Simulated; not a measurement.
# NbN: a line through a two-coordinate scan

Aim: follow the energy of NbN (P6_3/mmc, No. 194; 4 atoms in the cell) along one coordinate, lattice constant a (and b), with the other held at lattice constant c = 5.601 Å.

Program: an electronic-structure code. Level of theory: DFT PBEsol, scalar-relativistic, plane waves, PAW. These are calculated values, not measurements.

16 further runs of the same task are left out: 16 set aside as unsound or not needed. Runs told in other sessions of the task aren't counted.

### Step 1. The starting structure

Symmetry: P6_3/mmc, No. 194, hexagonal system. Conventional cell: a = 2.958 Å, b = 2.958 Å, c = 5.509 Å, α = 90.00°, β = 90.00°, γ = 120.00°. Nb (site symmetry -6m2) has 6 N at 2.19 Å in its first shell of neighbours. N (site symmetry -3m) has 6 Nb at 2.19 Å in its first shell of neighbours.

As a file:

```xyz
4
Lattice="2.9582 0.0000 0.0000 -1.4791 2.5619 0.0000 0.0000 0.0000 5.5089" Properties=species:S:1:pos:R:3 pbc="T T T"
Nb    0.0000    1.7079    1.3772
Nb    1.4791    0.8540    4.1317
N     0.0000    0.0000    0.0000
N     0.0000    0.0000    2.7544
```

This cell was relaxed beforehand with the same method: volume 10.44 Å³/atom, gap on the mesh none (metal).

### Step 2. Plan of the line

The energy is mapped over the lattice constants a and c of the conventional cell.

- lattice constant a (and b): 7 values from 2.751 to 3.165 Å
- lattice constant c: 7 values from 5.233 to 5.784 Å

Nothing else is relaxed (symmetry fixes all fractional coordinates). Energies count from the relaxed crystal. Points are written as (first, second).

### Step 3. Point (2.820 Å, 5.601 Å)

Input file input.yaml:

```yaml
crystal:
  lattice:
    - [2.8201, 0.0, 0.0]
    - [-1.41005, 2.4422782412, 0.0]
    - [0.0, 0.0, 5.6007]
  atoms:
    - { symbol: Nb, position: [0.3333333333, 0.6666666667, 0.25] }
    - { symbol: Nb, position: [0.6666666667, 0.3333333333, 0.75] }
    - { symbol: "N", position: [0.0, 0.0, 0.0] }
    - { symbol: "N", position: [0.0, 0.0, 0.5] }
basis:
  ecutwfc: 520.0
kpoints:
  mp_grid: { grid: [15, 15, 8] }
hamiltonian:
  xc: pbesol
  pseudopotentials: { kind: paw, paw: { folder: soft_1 } }
scf:
  occupations: { method: gaussian, width: 0.15 }
output:
  forces: true
  stress: true
  eigenvalues: true
```

Launch:

```console
$ dft run input.yaml --threads 2 --pin off --max-ram 4096MiB --backend cpu --events-out ev --progress --plain --runs-dir out
```

The session goes on with these runs: the other points of the line.

Before running it: what results should come out? Wanted: for each run, lattice constant a; energy; slope; pressure.

As calculated:

| lattice constant a (and b) (Å) | step | energy (meV/atom) | slope (meV/atom per Å) | pressure (GPa) |
| --- | --- | --- | --- | --- |
| 2.751 | – | 294 | −3178 | 58 |
| 2.820 | 3 | 120 | −1895 | 32 |
| 2.889 | 4 | 28 | −800 | 11 |
| 2.958 | 5 | 6 | 123 | −5 |
| 3.027 | – | 42 | 894 | −19 |
| 3.096 | 6 | 126 | 1529 | −29 |
| 3.165 | 7 | 250 | 2045 | −37 |

Energies count from the relaxed crystal. Rows without a step come from runs not printed here or follow by symmetry. Slopes come from the forces (and the stress, where the cell changes), not from differences of energies.

The lowest point computed on the line is at 2.958 Å, 6 meV/atom from the zero. Energies and slopes round the minimum, fitted together, put the minimum at 2.9482 Å, with a curvature of about 13000 meV/atom per Å². The highest point computed, at 2.751 Å, lies 288 meV/atom above the lowest. This is one cut through a surface in two coordinates; the map's lowest point lies off it.

Time and hardware: 7 timed runs behind this (inputs of 4 atoms) needed 7.4 s to 7.6 min of wall time each (median 11 s), on 2 threads of Arm Neoverse N1. For example: PBEsol single point (5 runs), 7.4 to 12 s each; PBEsol cell relaxation, 69 s. The times give a sense of scale, and aren't a controlled comparison. The hosts were shared with other jobs. The program was a development build.
